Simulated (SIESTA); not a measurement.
Crystal: BPO4.

```
P O B
1.0
    -2.16600    2.16600    3.32000
     2.16600   -2.16600    3.32000
     2.16600    2.16600   -3.32000
P O B
1 4 1
Direct
  0.00000 0.00000 0.00000
  0.00700 0.60900 0.87800
  0.87100 0.99300 0.60200
  0.73100 0.12900 0.12200
  0.39100 0.26900 0.39800
  0.75000 0.25000 0.50000
```

Base run:

```yaml
Program: SIESTA 5.4.2
Functional: PBEsol
Potentials_or_basis: PseudoDojo 0.4 standard (PBEsol files)
Basis: DZP (energy shift 0.003 Ry)
Grid_cutoff: 800 Ry
Energy_shift: 0.003 Ry
k_mesh: 9 × 9 × 9
Occupations: fermi-dirac, width 0.05 eV
Spin: no spin polarisation
```

Its results: band gap on the k mesh 7.85 eV, indirect (least direct gap 8.04 eV); pressure 6.2 GPa; largest force 1.311 eV/Å.

Task: The run is repeated on the same cell with these changes: functional from PBEsol to LDA; potentials or basis from PseudoDojo 0.4 standard (PBEsol files) to PseudoDojo 0.4 standard (LDA files). What comes out?

Result: Band gap on the k mesh 7.78 eV, indirect (least direct gap 7.98 eV); pressure 0.2 GPa; largest force 1.238 eV/Å.

Caveats: the basis of atomic orbitals isn't converged, which shifts pressures, moduli and gaps; forces of over 1 eV/Å show positions far from the minimum, so gaps and moduli don't describe the material at rest.

Not every run made on this cell is shown here.

Wall-clock times with 6 atoms in the input: LDA band structure, 81 s; PBEsol band structure, 84 s. They ran on one thread of Arm Neoverse V2. Launch command: `siesta BPO4.fdf > BPO4.out 2>&1`. The times give a sense of scale, and aren't a controlled comparison. The hosts were shared, so the times are rough.
